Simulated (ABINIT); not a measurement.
Crystal: AlCu.

```
Cu Al
1.0
     4.05572    0.00000    0.00000
     2.01030    5.98666    0.00000
     2.02130    2.08932    5.61687
Cu Al
5 5
Direct
  0.10905 0.22745 0.55437
  0.89095 0.77255 0.44563
  0.26030 0.75849 0.72417
  0.73970 0.24151 0.27583
  0.00000 0.00000 0.00000
  0.37683 0.00623 0.23941
  0.62317 0.99377 0.76059
  0.15485 0.53952 0.15042
  0.84515 0.46048 0.84958
  0.50000 0.50000 0.50000
```

The cell comes from a database or a generator and needn't be the stable form of this composition.

- Program: ABINIT 10.8.3 (patched build)
- Task: single point
- Functional: PBE
- Potentials or basis: JTH PAW PBE v2.0
- Cutoff: 707 eV
- k mesh: 7 × 5 × 5
- Occupations: fermi-dirac, width 0.05 eV
- Spin: no spin polarisation

On this cell: pressure 3.9 GPa; largest force 0.069 eV/Å; band gap on the k mesh none (metal or under the smearing width).

The same run follows on a disturbed copy (atoms moved at random, drawn with an rms of 0.05 Å):

```
CELL_PARAMETERS angstrom
4.05572 0.00000 0.00000
2.01030 5.98666 0.00000
2.02130 2.08932 5.61687
ATOMIC_POSITIONS crystal
Cu 0.09715 0.22239 0.56470
Cu 0.88608 0.77450 0.44687
Cu 0.25687 0.76221 0.71859
Cu 0.74202 0.23910 0.27522
Cu 0.99276 0.99859 0.99633
Al 0.37722 0.01229 0.23728
Al 0.61125 0.00091 0.76138
Al 0.16080 0.53665 0.15280
Al 0.83968 0.46447 0.84593
Al 0.50562 0.51008 0.49959
```

Question: What does the disturbed cell give?

Answer: The energy (extrapolated to zero smearing) moves by +8.5 meV/atom; pressure 4.3 GPa; largest force 0.901 eV/Å; band gap on the k mesh none (metal or under the smearing width).

Forces on the atoms (eV/Å):
```
Cu   0.218  0.260 -0.571
Cu   0.241  0.080 -0.196
Cu  -0.094  0.212  0.412
Cu   0.042  0.354  0.085
Cu   0.202  0.092  0.405
Al  -0.283 -0.094 -0.070
Al   0.011 -0.171  0.034
Al  -0.065  0.027 -0.138
Al   0.162 -0.026  0.331
Al  -0.434 -0.734 -0.293
```

Stress tensor (GPa, compression positive):
```
 4.99  0.05 -0.13
 0.05  4.15 -0.05
-0.13 -0.05  3.67
```

Cost: of two timed runs behind this (PBE single point; inputs of 10 atoms), the shorter took 15 min of wall time and the longer 17 min, on 4 MPI ranks of Arm Neoverse V1. Launch command: `mpirun --bind-to none -np 4 abinit run.abi > log 2>&1`. The hosts were shared with other jobs.
